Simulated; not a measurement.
Crystal: CrB2.

```xyz
3
Lattice="2.9700 0.0000 0.0000 -1.4850 2.5721 0.0000 0.0000 0.0000 3.0700" Properties=species:S:1:pos:R:3 pbc="T T T"
Cr    0.0000    0.0000    0.0000
B     1.4850    0.8574    1.5350
B     0.0000    1.7147    1.5350
```

A run of the program on this cell left the log below. Logs are shortened: lines on timing, memory, paths and dates and some standing lists are left out, and cuts for length are marked.

```text
Warning: RAYON_NUM_THREADS=2 ignored (pool sized by the plan → 2); use --threads N
Engine: dft, x86_64-unknown-linux-gnu
Pseudopotentials: kind: paw
Pseudopotential: Cr, paw, valence charge 14, recommended cutoff 420 eV (normal), Cr.paw
Pseudopotential: B, paw, valence charge 3, recommended cutoff 420 eV (normal), B.paw
Functional definition: PBE
  parameter kappa = 0.804
  parameter beta = 0.06672455060314922
  exchange = pbe_x(kappa = kappa, mu = beta*pi^2/3)
  correlation = pbe_c(beta = beta)
Crystal: 3 atoms, lattice volume = 23.452 Å³
Basis set: ecut = 420 eV, 443 PW (Γ), exchange–correlation on 40×40×48 points (8 copies of the dense FFT grid, shifted against one another)
Bands: 16, of which v1, the nominal top of the filled ones, is band 10 counted from 1 (9 counted from 0)
Symmetry: 24 space group operations
Space group: P6/mmm (ITA 191), of the structure as read, at distance tolerance 2.9e-5 Å
Magnetic group: BNS 191.233 (UNI 1463), of the structure as read, at distance tolerance 2.9e-5 Å
k-points: 70 of 900
Non-local potential: Cr, projectors of the file, l = 0: 3, l = 1: 2, l = 2: 3, l = 3: 1
Non-local potential: B, projectors of the file, l = 0: 2, l = 1: 2, l = 2: 1
PAW form: soft (Blöchl's): semilocal exchange-correlation on the pseudo side does not see the compensation charge
PAW one-centre angular grid: Cr, 590 points (default); XC on 64 Gauss nodes
PAW one-centre angular grid: B, 110 points (default); XC on 64 Gauss nodes
Initial density: superposition of atomic densities (chi_scale 0.1, normalization cell)
Starting moments: Σ|m| = 3 μB on 1 of 3 sites
Initial wavefunctions: pseudopotential atomic-orbital guess
Functional: x = pbe(κ = 0.804, μ = 0.2195149727645171), c = pbe(β = 0.06672455060314922)
SCF iter   1: F=—  HF=-3696.306305 eV  |F-HF|=—  |Δ(HF+E_count)|=         —  Δρ=2.58e-1 (↑2.58e-1 ↓6.46e-2)  dr2=2.14e1  dr2_m=3.85e0  M=0.581 μB ∫|m|=0.600 μB  β_m=0.30  ethr=3.10e-3  ⟨swp⟩=4.3  Hψ=9774  notcnv=0
Mixer restart at iter 1: flushing history
[... 12 lines left out ...]
SCF iter  12: F=—  HF=-3690.590367 eV  |F-HF|=—  |Δ(HF+E_count)|=   3.68e-8  Δρ=6.22e-6 (↑6.22e-6 ↓4.30e-6)  dr2=1.10e-9  dr2_m=5.91e-9  M=1.278 μB ∫|m|=1.369 μB  β_m=0.95  ethr=3.62e-10  ⟨swp⟩=2.0  Hψ=3586  notcnv=0  defer=199
SCF iter  13: F=-3690.590367 eV  HF=-3690.590367 eV  |F-HF|=2.86e-11  |Δ(HF+E_count)|=  8.93e-10  Δρ=5.79e-7 (↑5.33e-7 ↓5.79e-7)  dr2=6.72e-11  dr2_m=5.43e-11  M=1.278 μB ∫|m|=1.369 μB  ethr=5.49e-12  ⟨swp⟩=5.5  Hψ=9472  notcnv=0
SCF 1 converged in 13 iterations: F = -3690.590367 eV  dr2 = 6.72e-11
  greatest PAW one-centre occupation: 1.000 electrons in one spin orbital (limit 2), on the Cr atom at site 0 (counted from 0), in its partial waves of l = 0
SCF converged after 13 iterations
Magnetization: 1.2776 μB (10.6388 up, 9.3612 down)
Absolute magnetization: 1.3688 μB (∫|ρ↑−ρ↓|, with the PAW one-centre terms)
Spin contamination: 0.0173 ħ² per cell (⟨S²⟩ above its minimum at these occupations)
Per-site moments (μB) at R_I (Å): [(1.2089678660756926, 0.9493349419585858), (-0.012759733305479751, 0.7073262485354702), (-0.012759733305479781, 0.7073262485354702)]
Free energy (F): -3690.590367 eV
Harris-Foulkes:  -3690.590367 eV  (|F-HF|=2.86e-11)
Internal energy: -3690.590073 eV  (E = F + TS)
E sigma→0 (E₀):  -3690.590220 eV
Entropy (-TS):   -0.000294 eV (-0.098 meV/atom)
Fermi energy:    16.493572 eV
--- Per-component energies (eV) ---
  E_band       = -138.804992
  E_kinetic    = 445.358569
  E_local      = -1464.207819  (includes V_loc(G=0)·N_el)
  E_nonlocal   = 102.183744
  E_hartree    = 640.457684
  E_xc         = -205.745372
  E_vxc        = -256.886117  (∫ρ·V_xc dr)
  E_paw        = -1353.283552  (= ΣΔE_a)
  E_vpaw       = -246.169407  (= ΣTr[D̂ρ^β])
  E_aug_tail   = 0.000403  (compensation charges beyond the density's cutoff)
  E_ewald      = -1855.353730
  E_smearing   = -0.000294  (= −TS)
  E_closure    = 0.000000  (closes the sum)
  Σ components = -3690.590367   (vs F -3690.590367, Δ=0.00e0)
--- Forces (eV/Å), atoms counted from 1 ---
  atom   1  Cr    -0.00000000     0.00000000     0.00000000
  atom   2  B      0.00000000    -0.00000000     0.00000000
  atom   3  B      0.00000000     0.00000000    -0.00000000
  max |Σ_I F_I| component: 1.11e-16 eV/Å
--- Stress (GPa, compression-positive) ---
       -3.183152       0.000000      -0.000000
        0.000000      -3.183152      -0.000000
       -0.000000      -0.000000      -6.356958
  P = ⅓ Tr σ = -4.2411 GPa (-42.411 kbar)
--- Band table (eV; the first three rows and the last of 140) ---
  k-point 0 ↑: bands = ["-56.1640", "-27.5909", "-27.4222", "-27.4222", "1.7369", "12.6337", "12.6337", "12.7459", "13.6938", "16.0266", "16.0266", "18.5454", "18.5454", "21.7211", "21.7211", "23.7250"]
  k-point 1 ↑: bands = ["-56.1631", "-27.6022", "-27.4213", "-27.4213", "1.9066", "11.7986", "12.7679", "12.7679", "14.2678", "15.7752", "15.7752", "18.3084", "18.3084", "22.1908", "22.1908", "23.6361"]
  k-point 2 ↑: bands = ["-56.1611", "-27.6308", "-27.4189", "-27.4189", "2.3918", "10.2707", "13.1622", "13.1622", "14.9165", "15.2477", "15.2477", "17.6590", "17.6590", "23.3322", "23.3322", "23.4302"]
  k-point 69 ↓: bands = ["-54.7604", "-26.2756", "-26.2423", "-26.1590", "6.8355", "7.8636", "9.8143", "12.1023", "12.5598", "18.0996", "18.7064", "19.0631", "19.5128", "20.0959", "22.5591", "27.3174"]
```

**Question.** What input gives this log?

**Answer.** Single point with PBE, collinear spin, ferromagnetic start. The files as run (others can give the same):

input.yaml
```yaml
crystal:
  lattice:
    - [2.97, 0.0, 0.0]
    - [-1.485, 2.5720954492, 0.0]
    - [0.0, 0.0, 3.07]
  atoms:
    - { symbol: Cr, position: [0.0, 0.0, 0.0], spin: 3.0 }
    - { symbol: B, position: [0.6666666667, 0.3333333333, 0.5] }
    - { symbol: B, position: [0.3333333333, 0.6666666667, 0.5] }
hamiltonian:
  xc: pbe
  pseudopotentials: { kind: paw }
magnetization:
  spin_polarized: true
kpoints:
  mp_grid: { grid: [10, 10, 9] }
scf:
  occupations: { method: gaussian, width: 0.018 }
output:
  forces: true
  stress: true
  eigenvalues: true
```

Potentials or basis: built-in PAW.
Command:
```sh
$ dft run input.yaml --threads 2 --pin off --max-ram 5632MiB --backend cpu --events-out ev --progress --plain --runs-dir out
```

Caveat: a cell with one magnetic atom can't hold antiferromagnetic order, which such compounds often take.

Time and hardware: the PBE single point behind this (3 atoms in its input) took 2.1 s of wall time on 2 threads of Intel Xeon Platinum 8488C (Sapphire Rapids), with a peak memory of 0.39 GiB. The host was shared with other jobs. The program was a development build.
